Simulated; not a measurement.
# CaSnO3: a trial structure relaxed, part 2 of 3

Where does this trial cell of CaSnO3 go when cell and atoms are let free?

DFT PBE, scalar-relativistic, plane waves, PAW. The steps go on from the part before.

## (3) Rough relaxation on the coarse mesh

input.yaml reads:

```yaml
crystal:
  lattice:
    - [4.34724629, 0.0, 0.0]
    - [0.0, 4.34724629, 0.0]
    - [0.0, 0.0, 4.34724629]
  atoms:
    - { symbol: Ca, position: [0.0, 0.0, 0.0] }
    - { symbol: Sn, position: [0.5, 0.5, 0.5] }
    - { symbol: O, position: [0.5, 0.5, 0.0] }
    - { symbol: O, position: [0.5, 0.0, 0.5] }
    - { symbol: O, position: [0.0, 0.5, 0.5] }
basis:
  ecutwfc: 420
kpoints:
  mp_grid: { grid: [4, 4, 4] }
hamiltonian:
  xc: pbe
scf:
  occupations: { method: gaussian, width: 0.1 }
  lower_state_search: "off"
output:
  forces: true
  stress: true
  eigenvalues: true
relax:
  adjacent_minimum: "off"
  f_tol: 0.04
  max_steps: 70
  cell: { stress_tol: 0.4 }
```

On the command line:

```console
$ dft run input.yaml --threads 1 --pin off --max-ram 2560MiB --backend cpu --events-out ev --progress --plain --runs-dir out
```

Output:

```text
Warning: RAYON_NUM_THREADS=1 ignored (pool sized by the plan → 1); use --threads N
Engine: dft, x86_64-unknown-linux-gnu
Pseudopotentials: kind: paw
Pseudopotential: Ca, paw, valence charge 10, recommended cutoff 420 eV (normal), Ca.paw
Pseudopotential: Sn, paw, valence charge 14, recommended cutoff 420 eV (normal), Sn.paw
Pseudopotential: O, paw, valence charge 6, recommended cutoff 420 eV (normal), O.paw
Functional definition: PBE
  parameter kappa = 0.804
  parameter beta = 0.06672455060314922
  exchange = pbe_x(kappa = kappa, mu = beta*pi^2/3)
  correlation = pbe_c(beta = beta)
Crystal: 5 atoms, lattice volume = 82.157 Å³
Basis set: ecut = 420 eV, 1575 PW (Γ), exchange–correlation on 60×60×60 points (8 copies of the dense FFT grid, shifted against one another)
Bands: 26, of which v1, the nominal top of the filled ones, is band 21 counted from 1 (20 counted from 0)
Symmetry: 48 space group operations
Space group: Pm-3m (ITA 221), of the structure as read, at distance tolerance 4.3e-5 Å
k-points: 10 of 64
Non-local potential: Ca, projectors of the file, l = 0: 3, l = 1: 2, l = 2: 2
Non-local potential: Sn, projectors of the file, l = 0: 2, l = 1: 2, l = 2: 2, l = 3: 2
Non-local potential: O, projectors of the file, l = 0: 2, l = 1: 2, l = 2: 1
PAW form: soft (Blöchl's): semilocal exchange-correlation on the pseudo side does not see the compensation charge
PAW one-centre angular grid: Ca, 110 points (default); XC on 64 Gauss nodes
PAW one-centre angular grid: Sn, 590 points (default); XC on 64 Gauss nodes
PAW one-centre angular grid: O, 110 points (default); XC on 64 Gauss nodes
Initial density: superposition of atomic densities (neutral atoms: chi_scale 0, normalization atom), corrected by the library's trained network
Initial wavefunctions: pseudopotential atomic-orbital guess
Functional: x = pbe(κ = 0.804, μ = 0.2195149727645171), c = pbe(β = 0.06672455060314922)
SCF iter   1: F=—  HF=-9545.134458 eV  |F-HF|=—  |Δ(HF+E_count)|=         —  Δρ=1.97e-3  dr2=2.82e-3  ethr=1.77e-3  ⟨swp⟩=6.7  Hψ=1282  notcnv=0
preconditioner: auto → Resta (q_TF=auto, 2.440 Å⁻¹)  ε∞=3.5  [insulator: Δε(μ)=1.357 eV  Ē_g=16.349 eV  σ=0.100 eV  W_gap=0.86  n_scr=18 (ndim 8)  ℏωp=25.9 eV  f_vac=0.018  D(μ)=0.79/eV (n_scr^D=0)  ε∞_Penn≈3.5]
SCF iter   2: F=—  HF=-9545.134734 eV  |F-HF|=—  |Δ(HF+E_count)|=   2.76e-4  Δρ=1.07e-3  dr2=5.13e-4  ethr=6.72e-6  ⟨swp⟩=2.0  Hψ=460  notcnv=0
SCF iter   3: F=—  HF=-9545.134829 eV  |F-HF|=—  |Δ(HF+E_count)|=   9.51e-5  Δρ=5.03e-4  dr2=1.58e-4  ethr=1.22e-6  ⟨swp⟩=2.1  Hψ=350  notcnv=0
SCF iter   4: F=—  HF=-9545.134880 eV  |F-HF|=—  |Δ(HF+E_count)|=   5.06e-5  Δρ=7.04e-5  dr2=7.79e-6  ethr=3.76e-7  ⟨swp⟩=2.1  Hψ=347  notcnv=0  defer=1
SCF iter   5: F=—  HF=-9545.134700 eV  |F-HF|=—  |Δ(HF+E_count)|=   1.80e-4  Δρ=2.37e-5  dr2=4.00e-7  ethr=1.86e-8  ⟨swp⟩=2.0  Hψ=382  notcnv=0  defer=2
SCF iter   6: F=-9545.134700 eV  HF=-9545.134700 eV  |F-HF|=2.41e-9  |Δ(HF+E_count)|=   1.67e-7  Δρ=2.85e-6  dr2=5.93e-9  ethr=2.38e-10  ⟨swp⟩=8.2  Hψ=1190  notcnv=0
SCF 1 converged in 6 iterations: F = -9545.134700 eV  dr2 = 5.93e-9
relax step   1: F+E_penalty+E_count = -9545.13469981 eV  Δ(F+E_penalty+E_count) = +0.000e0 eV  max|allowed force component| = 1.922e-29 eV/Å  Δτ_max = 0.0000 Å  P = -18.069 GPa  Ω = 82.157 Å³  (6 SCF iters, dr2 threshold 1.00e-7 eV, accepted)
Crystal: 5 atoms, lattice volume = 70.717 Å³
Basis set: ecut = 420 eV, 1357 PW (Γ), exchange–correlation on 60×60×60 points (8 copies of the dense FFT grid, shifted against one another)
Initial density: handed on by an earlier stage of this run
Initial wavefunctions: those handed on with the density
iter 1 solved again at ethr=2.73e-4 eV; its pass at ethr=3.10e-3 eV (dr2=1.15e-1 eV) is discarded
SCF iter   1: F=—  HF=-9546.146624 eV  |F-HF|=—  |Δ(HF+E_count)|=         —  Δρ=1.53e-2  dr2=1.17e-1  ethr=2.73e-4  ⟨swp⟩=1.0  Hψ=1462  notcnv=0
preconditioner: auto → Resta (q_TF=auto, 2.501 Å⁻¹)  ε∞=3.7  [insulator: Δε(μ)=0.863 eV  Ē_g=17.022 eV  σ=0.100 eV  W_gap=1.00  n_scr=18 (ndim 8)  ℏωp=27.9 eV  f_vac=0.000  D(μ)=0.00/eV (n_scr^D=0)  ε∞_Penn≈3.7]
SCF iter   2: F=—  HF=-9546.118435 eV  |F-HF|=—  |Δ(HF+E_count)|=   2.82e-2  Δρ=6.22e-3  dr2=2.13e-2  ethr=2.73e-4  ⟨swp⟩=2.0  Hψ=405  notcnv=0
SCF iter   3: F=—  HF=-9546.115012 eV  |F-HF|=—  |Δ(HF+E_count)|=   3.42e-3  Δρ=2.79e-3  dr2=5.16e-3  ethr=5.07e-5  ⟨swp⟩=2.5  Hψ=447  notcnv=0
SCF iter   4: F=—  HF=-9546.114614 eV  |F-HF|=—  |Δ(HF+E_count)|=   3.99e-4  Δρ=6.52e-4  dr2=1.94e-4  ethr=1.23e-5  ⟨swp⟩=2.8  Hψ=501  notcnv=0
SCF iter   5: F=—  HF=-9546.114699 eV  |F-HF|=—  |Δ(HF+E_count)|=   8.52e-5  Δρ=1.42e-4  dr2=9.50e-6  ethr=4.61e-7  ⟨swp⟩=2.4  Hψ=397  notcnv=0
SCF iter   6: F=-9546.114707 eV  HF=-9546.114707 eV  |F-HF|=3.28e-7  |Δ(HF+E_count)|=   7.71e-6  Δρ=2.18e-5  dr2=4.15e-7  ethr=1.19e-9  ⟨swp⟩=5.2  Hψ=1353  notcnv=0
SCF 2 converged in 6 iterations: F = -9546.114707 eV  dr2 = 4.15e-7
relax step   2: F+E_penalty+E_count = -9546.11470719 eV  Δ(F+E_penalty+E_count) = -9.800e-1 eV  max|allowed force component| = 5.272e-30 eV/Å  Δτ_max = 0.0000 Å  P = -6.532 GPa  Ω = 70.717 Å³  energy of the carried Pulay correction = +4.201e-2 eV  (6 SCF iters, dr2 threshold 5.00e-7 eV, accepted)
Crystal: 5 atoms, lattice volume = 65.562 Å³
Basis set: ecut = 420 eV, 1309 PW (Γ), exchange–correlation on 60×60×60 points (8 copies of the dense FFT grid, shifted against one another)
iter 1 solved again at ethr=8.67e-5 eV; its pass at ethr=3.10e-3 eV (dr2=3.64e-2 eV) is discarded
SCF iter   1: F=—  HF=-9546.197181 eV  |F-HF|=—  |Δ(HF+E_count)|=         —  Δρ=9.10e-3  dr2=3.64e-2  ethr=8.67e-5  ⟨swp⟩=1.7  Hψ=1461  notcnv=0
preconditioner: auto → Resta (q_TF=auto, 2.533 Å⁻¹)  ε∞=3.8  [insulator: Δε(μ)=1.730 eV  Ē_g=17.463 eV  σ=0.100 eV  W_gap=1.00  n_scr=18 (ndim 8)  ℏωp=29.0 eV  f_vac=0.000  D(μ)=0.00/eV (n_scr^D=0)  ε∞_Penn≈3.8]
SCF iter   2: F=—  HF=-9546.187714 eV  |F-HF|=—  |Δ(HF+E_count)|=   9.47e-3  Δρ=3.32e-3  dr2=4.88e-3  ethr=8.66e-5  ⟨swp⟩=2.0  Hψ=366  notcnv=0
SCF iter   3: F=—  HF=-9546.186979 eV  |F-HF|=—  |Δ(HF+E_count)|=   7.35e-4  Δρ=1.50e-3  dr2=1.19e-3  ethr=1.16e-5  ⟨swp⟩=2.8  Hψ=451  notcnv=0
SCF iter   4: F=—  HF=-9546.186975 eV  |F-HF|=—  |Δ(HF+E_count)|=   4.64e-6  Δρ=3.33e-4  dr2=4.85e-5  ethr=2.83e-6  ⟨swp⟩=2.9  Hψ=500  notcnv=0
SCF iter   5: F=—  HF=-9546.187191 eV  |F-HF|=—  |Δ(HF+E_count)|=   2.17e-4  Δρ=7.56e-5  dr2=2.32e-6  ethr=1.15e-7  ⟨swp⟩=2.7  Hψ=461  notcnv=0
SCF iter   6: F=-9546.187194 eV  HF=-9546.187194 eV  |F-HF|=7.95e-8  |Δ(HF+E_count)|=   2.34e-6  Δρ=1.06e-5  dr2=8.75e-8  ethr=1.19e-9  ⟨swp⟩=7.1  Hψ=1173  notcnv=0
SCF 3 converged in 6 iterations: F = -9546.187194 eV  dr2 = 8.75e-8
relax step   3: F+E_penalty+E_count = -9546.18719378 eV  Δ(F+E_penalty+E_count) = -7.249e-2 eV  max|allowed force component| = 1.445e-29 eV/Å  Δτ_max = 0.0000 Å  P = +4.092 GPa  Ω = 65.562 Å³  energy of the carried Pulay correction = +6.307e-2 eV  (6 SCF iters, dr2 threshold 5.00e-7 eV, accepted)
Crystal: 5 atoms, lattice volume = 67.456 Å³
iter 1 solved again at ethr=1.46e-5 eV; its pass at ethr=3.10e-3 eV (dr2=6.13e-3 eV) is discarded
SCF iter   1: F=—  HF=-9546.202303 eV  |F-HF|=—  |Δ(HF+E_count)|=         —  Δρ=3.62e-3  dr2=6.06e-3  ethr=1.46e-5  ⟨swp⟩=1.8  Hψ=1493  notcnv=0
preconditioner: auto → Resta (q_TF=auto, 2.521 Å⁻¹)  ε∞=3.7  [insulator: Δε(μ)=1.308 eV  Ē_g=17.317 eV  σ=0.100 eV  W_gap=1.00  n_scr=18 (ndim 8)  ℏωp=28.6 eV  f_vac=0.004  D(μ)=0.00/eV (n_scr^D=0)  ε∞_Penn≈3.7]
SCF iter   2: F=—  HF=-9546.200742 eV  |F-HF|=—  |Δ(HF+E_count)|=   1.56e-3  Δρ=1.28e-3  dr2=7.52e-4  ethr=1.44e-5  ⟨swp⟩=2.0  Hψ=362  notcnv=0
SCF iter   3: F=—  HF=-9546.200634 eV  |F-HF|=—  |Δ(HF+E_count)|=   1.08e-4  Δρ=6.07e-4  dr2=1.99e-4  ethr=1.79e-6  ⟨swp⟩=2.8  Hψ=438  notcnv=0
SCF iter   4: F=—  HF=-9546.200726 eV  |F-HF|=—  |Δ(HF+E_count)|=   9.18e-5  Δρ=1.28e-4  dr2=7.53e-6  ethr=4.73e-7  ⟨swp⟩=3.0  Hψ=512  notcnv=0
SCF iter   5: F=-9546.200732 eV  HF=-9546.200731 eV  |F-HF|=3.11e-7  |Δ(HF+E_count)|=   5.53e-6  Δρ=3.16e-5  dr2=4.30e-7  ethr=1.19e-9  ⟨swp⟩=4.1  Hψ=1257  notcnv=0
SCF 4 converged in 5 iterations: F = -9546.200732 eV  dr2 = 4.30e-7
relax step   4: F+E_penalty+E_count = -9546.20073153 eV  Δ(F+E_penalty+E_count) = -1.354e-2 eV  max|allowed force component| = 9.193e-29 eV/Å  Δτ_max = 0.0000 Å  P = -0.348 GPa  Ω = 67.456 Å³  energy of the carried Pulay correction = +5.516e-2 eV  (5 SCF iters, dr2 threshold 5.00e-7 eV, accepted)
Initial wavefunctions: pseudopotential atomic-orbital guess (no wavefunctions were taken with the density)
iter 1 solved again at ethr=1.94e-7 eV; its pass at ethr=3.10e-3 eV (dr2=8.14e-5 eV) is discarded
SCF iter   1: F=—  HF=-9546.179095 eV  |F-HF|=—  |Δ(HF+E_count)|=         —  Δρ=8.27e-4  dr2=6.12e-5  ethr=1.94e-7  ⟨swp⟩=3.4  Hψ=1992  notcnv=0
preconditioner: auto → Resta (q_TF=auto, 2.521 Å⁻¹)  ε∞=3.7  [insulator: Δε(μ)=1.323 eV  Ē_g=17.322 eV  σ=0.100 eV  W_gap=1.00  n_scr=18 (ndim 8)  ℏωp=28.6 eV  f_vac=0.003  D(μ)=0.00/eV (n_scr^D=0)  ε∞_Penn≈3.7]
SCF iter   2: F=—  HF=-9546.179264 eV  |F-HF|=—  |Δ(HF+E_count)|=   1.69e-4  Δρ=4.07e-4  dr2=1.90e-5  ethr=1.46e-7  ⟨swp⟩=2.0  Hψ=379  notcnv=0
SCF iter   3: F=—  HF=-9546.179294 eV  |F-HF|=—  |Δ(HF+E_count)|=   3.02e-5  Δρ=1.42e-4  dr2=2.07e-6  ethr=4.53e-8  ⟨swp⟩=2.2  Hψ=363  notcnv=0
SCF iter   4: F=—  HF=-9546.179301 eV  |F-HF|=—  |Δ(HF+E_count)|=   6.89e-6  Δρ=8.15e-6  dr2=2.67e-8  ethr=4.93e-9  ⟨swp⟩=2.0  Hψ=380  notcnv=0
SCF iter   5: F=-9546.179301 eV  HF=-9546.179301 eV  |F-HF|=9.30e-10  |Δ(HF+E_count)|=   1.94e-8  Δρ=1.33e-6  dr2=1.40e-9  ethr=7.62e-12  ⟨swp⟩=6.0  Hψ=1073  notcnv=0
SCF 5 converged in 5 iterations: F = -9546.179301 eV  dr2 = 1.40e-9
relax step   5: F+E_penalty+E_count = -9546.17930073 eV  Δ(F+E_penalty+E_count) = +2.143e-2 eV  max|allowed force component| = 6.385e-29 eV/Å  Δτ_max = 0.0000 Å  P = -0.949 GPa  Ω = 67.456 Å³  stress off target by 9.49e-1 GPa  SCF on the basis re-selected at this cell (its energy is not comparable with the rows above)  (5 SCF iters)
basis re-selected at this cell: Δ(F+E_penalty+E_count) = +2.143e-2 eV, ΔP = -0.601 GPa vs the last step (what re-selecting the basis moved, of the pressure what is left beyond the Pulay correction that the steps carried, after the strain that the cell walked since its last selection, with what the two solves' SCF thresholds leave and, on support functions, any second-order correction that the steps lacked; it is no measure of the basis error at this ecutwfc). This SCF's stress stands 9.49e-1 GPa from its target on what of the cell is left free (relax.cell.stress_tol is 4.00e-1 GPa) and its largest allowed force component is 6.38e-29 eV/Å (relax.f_tol is 4.00e-2 eV/Å): not within both, so this SCF does not close the relaxation
Crystal: 5 atoms, lattice volume = 67.029 Å³
iter 1 solved again at ethr=6.89e-7 eV; its pass at ethr=3.10e-3 eV (dr2=2.90e-4 eV) is discarded
SCF iter   1: F=—  HF=-9546.182212 eV  |F-HF|=—  |Δ(HF+E_count)|=         —  Δρ=7.96e-4  dr2=2.85e-4  ethr=6.89e-7  ⟨swp⟩=2.0  Hψ=1405  notcnv=0
preconditioner: auto → Resta (q_TF=auto, 2.524 Å⁻¹)  ε∞=3.7  [insulator: Δε(μ)=1.407 eV  Ē_g=17.353 eV  σ=0.100 eV  W_gap=1.00  n_scr=18 (ndim 8)  ℏωp=28.7 eV  f_vac=0.003  D(μ)=0.00/eV (n_scr^D=0)  ε∞_Penn≈3.7]
SCF iter   2: F=—  HF=-9546.182230 eV  |F-HF|=—  |Δ(HF+E_count)|=   1.87e-5  Δρ=2.82e-4  dr2=3.60e-5  ethr=6.78e-7  ⟨swp⟩=2.0  Hψ=363  notcnv=0
SCF iter   3: F=—  HF=-9546.182225 eV  |F-HF|=—  |Δ(HF+E_count)|=   4.93e-6  Δρ=1.32e-4  dr2=9.27e-6  ethr=8.57e-8  ⟨swp⟩=2.7  Hψ=438  notcnv=0
SCF iter   4: F=-9546.182226 eV  HF=-9546.182225 eV  |F-HF|=2.05e-7  |Δ(HF+E_count)|=   1.22e-7  Δρ=2.71e-5  dr2=3.28e-7  ethr=1.19e-9  ⟨swp⟩=4.1  Hψ=1171  notcnv=0
SCF 6 converged in 4 iterations: F = -9546.182226 eV  dr2 = 3.28e-7
relax step   6: F+E_penalty+E_count = -9546.18222561 eV  Δ(F+E_penalty+E_count) = -2.925e-3 eV  max|allowed force component| = 1.609e-29 eV/Å  Δτ_max = 0.0000 Å  P = +0.013 GPa  Ω = 67.029 Å³  energy of the carried Pulay correction = +1.669e-3 eV  (4 SCF iters, dr2 threshold 5.00e-7 eV, accepted)
iter 1 solved again at ethr=4.23e-8 eV; its pass at ethr=3.10e-3 eV (dr2=1.78e-5 eV) is discarded
SCF iter   1: F=—  HF=-9546.180389 eV  |F-HF|=—  |Δ(HF+E_count)|=         —  Δρ=6.52e-5  dr2=7.53e-7  ethr=4.23e-8  ⟨swp⟩=4.0  Hψ=2138  notcnv=0
preconditioner: auto → Resta (q_TF=auto, 2.524 Å⁻¹)  ε∞=3.7  [insulator: Δε(μ)=1.403 eV  Ē_g=17.352 eV  σ=0.100 eV  W_gap=1.00  n_scr=18 (ndim 8)  ℏωp=28.7 eV  f_vac=0.003  D(μ)=0.00/eV (n_scr^D=0)  ε∞_Penn≈3.7]
SCF iter   2: F=—  HF=-9546.180478 eV  |F-HF|=—  |Δ(HF+E_count)|=   8.91e-5  Δρ=3.19e-5  dr2=3.06e-7  ethr=1.79e-9  ⟨swp⟩=2.4  Hψ=457  notcnv=0
SCF iter   3: F=—  HF=-9546.180478 eV  |F-HF|=—  |Δ(HF+E_count)|=   1.79e-7  Δρ=1.56e-5  dr2=6.51e-8  ethr=7.30e-10  ⟨swp⟩=2.2  Hψ=343  notcnv=0
SCF iter   4: F=-9546.180478 eV  HF=-9546.180478 eV  |F-HF|=1.43e-9  |Δ(HF+E_count)|=   7.90e-8  Δρ=2.29e-6  dr2=2.24e-9  ethr=7.62e-12  ⟨swp⟩=3.9  Hψ=1185  notcnv=0
SCF 7 converged in 4 iterations: F = -9546.180478 eV  dr2 = 2.24e-9
relax step   7: F+E_penalty+E_count = -9546.18047822 eV  Δ(F+E_penalty+E_count) = +1.747e-3 eV  max|allowed force component| = 1.957e-29 eV/Å  Δτ_max = 0.0000 Å  P = -0.023 GPa  Ω = 67.029 Å³  stress off target by 2.31e-2 GPa  SCF on the basis re-selected at this cell (its energy is not comparable with the rows above)  (4 SCF iters)
basis re-selected at this cell: Δ(F+E_penalty+E_count) = +1.747e-3 eV, ΔP = -0.036 GPa vs the last step (what re-selecting the basis moved, of the pressure what is left beyond the Pulay correction that the steps carried, after the strain that the cell walked since its last selection, with what the two solves' SCF thresholds leave and, on support functions, any second-order correction that the steps lacked; it is no measure of the basis error at this ecutwfc). This SCF's stress stands 2.31e-2 GPa from its target on what of the cell is left free (relax.cell.stress_tol is 4.00e-1 GPa) and its largest allowed force component is 1.96e-29 eV/Å (relax.f_tol is 4.00e-2 eV/Å): within both
SCF converged after 4 iterations
Free energy (F): -9546.180478 eV
Harris-Foulkes:  -9546.180478 eV  (|F-HF|=1.43e-9)
Internal energy: -9546.180478 eV  (E = F + TS)
E sigma→0 (E₀):  -9546.180478 eV
Fermi energy:    9.255734 eV
--- Per-component energies (eV) ---
  E_band       = -187.312160
  E_kinetic    = 993.067927
  E_local      = -2509.454083  (includes V_loc(G=0)·N_el)
  E_nonlocal   = 178.313157
  E_hartree    = 1122.745724
  E_xc         = -739.133590
  E_vxc        = -548.211961  (∫ρ·V_xc dr)
  E_paw        = -5481.663335  (= ΣΔE_a)
  E_vpaw       = -546.525250  (= ΣTr[D̂ρ^β])
  E_aug_tail   = 0.007323  (compensation charges beyond the density's cutoff)
  E_ewald      = -3110.063600
  E_smearing   = -0.000000  (= −TS)
  E_closure    = 0.000000  (closes the sum)
  Σ components = -9546.180478   (vs F -9546.180478, Δ=0.00e0)
--- Forces (eV/Å), atoms counted from 1 ---
  atom   1  Ca     0.00000000    -0.00000000     0.00000000
  atom   2  Sn     0.00000000     0.00000000     0.00000000
  atom   3  O      0.00000000     0.00000000    -0.00000000
  atom   4  O      0.00000000    -0.00000000    -0.00000000
  atom   5  O     -0.00000000     0.00000000    -0.00000000
  max |Σ_I F_I| component: 2.84e-29 eV/Å
--- Stress (GPa, compression-positive) ---
       -0.023074       0.000000      -0.000000
        0.000000      -0.023074      -0.000000
       -0.000000      -0.000000      -0.023074
  P = ⅓ Tr σ = -0.0231 GPa (-0.231 kbar)
--- Band table (eV; the first three rows and the last of 10) ---
  k-point 0: bands = ["-31.2323", "-12.1721", "-12.1721", "-12.1721", "-12.1232", "-12.1232", "-11.1475", "-11.1475", "-11.1475", "-9.6164", "-6.1759", "-6.1759", "3.4969", "3.4969", "3.4969", "7.5032", "7.5032", "7.5032", "7.5755", "7.5755", "7.5755", "9.9536", "13.0477", "13.0477", "13.4901", "14.1476"]
  k-point 1: bands = ["-31.2308", "-12.2738", "-12.1718", "-12.1718", "-12.1211", "-11.9083", "-11.1538", "-11.1538", "-11.1472", "-9.3107", "-6.9344", "-6.1651", "3.6240", "3.6240", "3.7272", "6.5323", "7.1728", "7.3348", "7.3348", "7.4810", "7.4810", "11.8279", "13.5388", "13.6343", "14.2101", "14.5548"]
  k-point 2: bands = ["-31.2293", "-12.3459", "-12.1715", "-12.1715", "-12.1189", "-11.7047", "-11.1600", "-11.1600", "-11.1468", "-8.4793", "-8.2077", "-6.1541", "3.7596", "3.7596", "4.0262", "5.7680", "6.8875", "7.1700", "7.1700", "7.3864", "7.3864", "13.8980", "14.0857", "14.1889", "14.2753", "15.0448"]
  k-point 9: bands = ["-31.2237", "-12.2261", "-12.2261", "-12.2261", "-11.4511", "-11.4511", "-11.1732", "-11.1732", "-11.1732", "-8.1471", "-8.1471", "-8.1471", "-0.4627", "5.6614", "5.6614", "5.6614", "7.8738", "7.8738", "8.5501", "8.5501", "8.5501", "13.4010", "13.4010", "13.4010", "14.9836", "14.9836"]
--- Relaxed structure (5 steps of the walk, 5 accepted, 2 SCFs on fresh bases) ---
  F+E_penalty+E_count = -9546.18047822 eV   max|allowed force component| = 1.957e-29 eV/Å   (the final SCF, on the basis selected at the relaxed cell)
  cell:  # Å, volume = 67.0287 Å³
    - [4.062127613126252, 1.1635826747339547e-34, 1.7975346147614202e-33]
    - [2.6842648599897096e-33, 4.062127613126252, 2.5679065925163143e-34]
    - [2.3111159332646827e-33, 2.5679065925163143e-34, 4.062127613126252]
  atoms:
    - { symbol: Ca, position: [1.8643883143447597e-35, -1.6751805893701395e-35, 8.306680608469677e-37] }
    - { symbol: Sn, position: [0.5, 0.5, 0.5] }
    - { symbol: O, position: [0.5, 0.5, -5.537787072324302e-37] }
    - { symbol: O, position: [0.5, 7.014530291579212e-36, 0.5] }
    - { symbol: O, position: [-3.507265145810951e-36, 0.5, 0.5] }
```

Run time: 14 s. Hardware: 1 thread of AMD EPYC 7R43 (Zen 3), shared host; peak memory 0.39 GiB.

Relaxation path:

```csv
step,energy from step 1 (eV/cell),largest force component (eV/Å),pressure (GPa),volume (Å³)
1,0.0000,0.0000,-18.07,82.16
2,-0.9800,0.0000,-6.53,70.72
3,-1.0525,0.0000,4.09,65.56
4,-1.0660,0.0000,-0.35,67.46
5,-1.0446,0.0000,-0.95,67.46
6,-1.0475,0.0000,0.01,67.03
7,-1.0458,0.0000,-0.02,67.03
```

Step 1 is the start. Steps 5, 7 each repeat the geometry before them on a plane-wave basis chosen anew, so the energy can jump there without any move.

|  | before | after | change |
| --- | --- | --- | --- |
| a (Å) | 4.347 | 4.062 | -6.6 % |
| b (Å) | 4.347 | 4.062 | -6.6 % |
| c (Å) | 4.347 | 4.062 | -6.6 % |
| volume (Å³/atom) | 16.43 | 13.41 | -18.4 % |
| shortest distance (Å) | 2.174 | 2.031 | -6.6 % |
| space group (0.01 Å) | Pm-3m | Pm-3m | same |

The run keeps the 48 symmetry operations of the start, so it could not have lowered the symmetry.

[end of part 2 of 3]
